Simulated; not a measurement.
One structure, 3 elements: NaI, KI, CsI

Plane-wave DFT with scalar-relativistic PAW potentials, cutoff 420 eV, Γ-centred meshes chosen by cell and gap, Gaussian smearing with energies taken to zero width. Every cell was relaxed (cell and atoms) in a run of its own, within the symmetry of its start. Functional: LDA.

All members share space group Fm-3m and the same sites; only the element on one set of sites changes (Na, K, Cs). Members needn't be the stable form of their composition. Energies over the elements, where given, are against the elements' standard states in the same functional (H₂, N₂, O₂ and halogens uncorrected, Hg as a solid). The first member:

Space group Fm-3m (No. 225). a = 6.263 Å, b = 6.263 Å, c = 6.263 Å, α = 90.00°, β = 90.00°, γ = 90.00°
```
atom site symmetry x y z
  Na    4a m-3m  0.0000  0.0000  0.0000
   I    4b m-3m  0.5000  0.0000  0.0000
```

| compound | V (Å³/atom) | a (Å) | gap on mesh (eV) | energy over elements (eV/atom) |
| --- | --- | --- | --- | --- |
| NaI | 30.70 | 6.263 | 3.62 | -1.272 |
| CsI | 51.88 | 7.459 | 3.83 | -1.552 |

**Question.** Predict the member with K.

**Answer.** V (Å³/atom) 39.68, a (Å) 6.822, gap on mesh (eV) 3.86, energy over elements (eV/atom) -1.494. Interpolating linearly in period between Na and Cs would give 37.76 Å³/atom (4.8 % too small) and a gap of 3.69 eV, with -1.365 eV/atom over the elements. Over the whole series the volume grows at each step down the group; the gap has no steady trend; binding against the elements strengthens.

Spin-orbit coupling is left out, which matters for the bands of heavy elements.

Time and hardware: 7 timed runs behind this needed 0.42 to 6.8 s of wall time each (median 5.2 s), on 1 to 4 threads of AMD EPYC 7R43 (Zen 3) or Arm Neoverse N1 (where recorded). Some hosts were shared, so the times are rough. The program was a development build.
